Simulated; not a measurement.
Calculated with an electronic-structure code: Al2ZnSe4, settings compared

Run with:

```bash
dft run input.yaml --threads 1 --pin off --max-ram 2560MiB --backend cpu --events-out ev --progress --plain --runs-dir out
```

The input file (plane waves):

```yaml
crystal:
  lattice:
    - [0.0, 5.566367, 0.0]
    - [5.566367, 0.0, 0.0]
    - [2.783184, 2.783184, -5.512757]
  atoms:
    - { symbol: Zn, position: [0.0, 0.0, 0.0] }
    - { symbol: Al, position: [0.75, 0.25, 0.5] }
    - { symbol: Se, position: [0.38, 0.39, 0.74] }
    - { symbol: Se, position: [0.61, 0.12, 0.26] }
    - { symbol: Se, position: [0.88, 0.87, 0.74] }
    - { symbol: Se, position: [0.13, 0.62, 0.26] }
    - { symbol: Al, position: [0.5, 0.5, 0.0] }
  symmetry: { tolerance: 0.0003 }
kpoints:
  mp_grid: { grid: [4, 4, 4], shift: [0, 0, 0] }
magnetization:
  spin_polarized: false
scf:
  occupations: { method: fermi_dirac }
hamiltonian:
  pseudopotentials: { kind: paw }
  xc: pbe
basis:
  ecutwfc: 420
output:
  forces: true
  stress: true
  eigenvalues: true
```

Origin of the cell: a database entry, scaled a little.

The smearing width isn't typed, so it takes its default of 0.1 eV.

Output of this run (shortened):

```
SCF iter   1: F=—  HF=-26276.158959 eV  Δρ=6.73e-4  dr2=6.00e-4
SCF iter   2: F=—  HF=-26276.159452 eV  Δρ=3.86e-4  dr2=1.91e-4
SCF iter   3: F=—  HF=-26276.159599 eV  Δρ=1.82e-4  dr2=3.82e-5
SCF iter   4: F=—  HF=-26276.159665 eV  Δρ=5.17e-5  dr2=4.66e-6
SCF iter   5: F=—  HF=-26276.159669 eV  Δρ=4.63e-5  dr2=2.43e-6
SCF iter   6: F=—  HF=-26276.159668 eV  Δρ=1.28e-5  dr2=3.43e-7
SCF iter   7: F=-26276.159668 eV  HF=-26276.159668 eV  Δρ=2.49e-6  dr2=1.44e-8
SCF 1 converged in 7 iterations: F = -26276.159668 eV  dr2 = 1.44e-8
SCF converged after 7 iterations
Free energy (F): -26276.159668 eV
Harris-Foulkes:  -26276.159668 eV  (|F-HF|=1.98e-8)
Internal energy: -26276.159664 eV  (E = F + TS)
E sigma→0 (E₀):  -26276.159666 eV
Entropy (-TS):   -0.000004 eV (-0.001 meV/atom)
Fermi energy:    6.756114 eV
--- Per-component energies (eV) ---
  E_band       = -1616.385963
  E_kinetic    = 653.363299
  E_local      = -12799.671077  (includes V_loc(G=0)·N_el)
  E_nonlocal   = -1749.843036
  E_hartree    = 6155.039446
  E_xc         = -634.351931
  E_vxc        = -503.656803  (∫ρ·V_xc dr)
  E_paw        = -10406.937135  (= ΣΔE_a)
  E_vpaw       = 473.344714  (= ΣTr[D̂ρ^β])
  E_aug_tail   = -0.002703  (compensation charges beyond the density's cutoff)
  E_ewald      = -7493.756527
  E_smearing   = -0.000004  (= −TS)
  Σ components = -26276.159668   (vs F -26276.159668, Δ=0.00e0)
--- Forces (eV/Å), atoms counted from 1 ---
  atom   1  Zn    -0.000000     0.000000     0.000000
  atom   2  Al    -0.000000     0.000000     0.000000
  atom   3  Se     0.118214    -0.127382     0.164238
  atom   4  Se    -0.127382    -0.118214    -0.164238
  atom   5  Se    -0.118214     0.127382     0.164238
  atom   6  Se     0.127382     0.118214    -0.164238
  atom   7  Al    -0.000000     0.000000     0.000000
  max |Σ_I F_I| component: 6.25e-17 eV/Å
--- Stress (GPa, compression-positive) ---
        1.715596      -0.000002       0.000000
        0.000002       1.715596       0.000000
        0.000000       0.000000       1.295903
  P = ⅓ Tr σ = 1.5757 GPa (15.757 kbar)
```

The same input was run again with these changes:

1. `basis.ecutrho_ratio` default → 6; `scf.convergence.dr2_threshold` default → 1.0e-11; `scf.eigensolver.kind` default → davidson
2. `kpoints.mp_grid.grid` [4, 4, 4] → [1, 1, 1]; `accuracy` default → high; `scf.lower_state_search` default → "off"
3. `scf.mixing.preconditioner` default → kerker; `kpoints.mp_grid.shift` [0, 0, 0] → [0.5, 0.5, 0.5]; `scf.initial_density.chi_scale` default → 0.1
4. `basis.ecutrho_ratio` default → 6; `kpoints.mp_grid.shift` [0, 0, 0] → [0.5, 0.5, 0.5]; `scf.initial_density.chi_scale` default → 0.0

```tsv
run	end	SCF iterations	P (GPa)	max force component (eV/Å)	moment (μB)	ΔE(σ→0) (meV/atom)
base	converged	7	1.58	0.164	–	0
1	converged	10	1.58	0.164	–	0.01
2	converged	11	1.89	0.453	–	206.16
3	converged	11	1.58	0.165	–	-0.19
4	converged	10	1.58	0.165	–	-0.19
```

Energies are compared only where functional, datasets, charge and starting cell are the same.

Not properties of the system: run 2 (too coarse or loose: `kpoints.mp_grid.grid` = [1, 1, 1]).

Run 3: the k mesh keeps only part of the crystal's symmetry.
Run 4: the k mesh keeps only part of the crystal's symmetry.

The base run took 4.5 s on 1 thread of Intel(R) Xeon(R) 6975P-C (Granite Rapids), with other jobs on the host, peak memory 0.48 GiB, from the program's own first density.
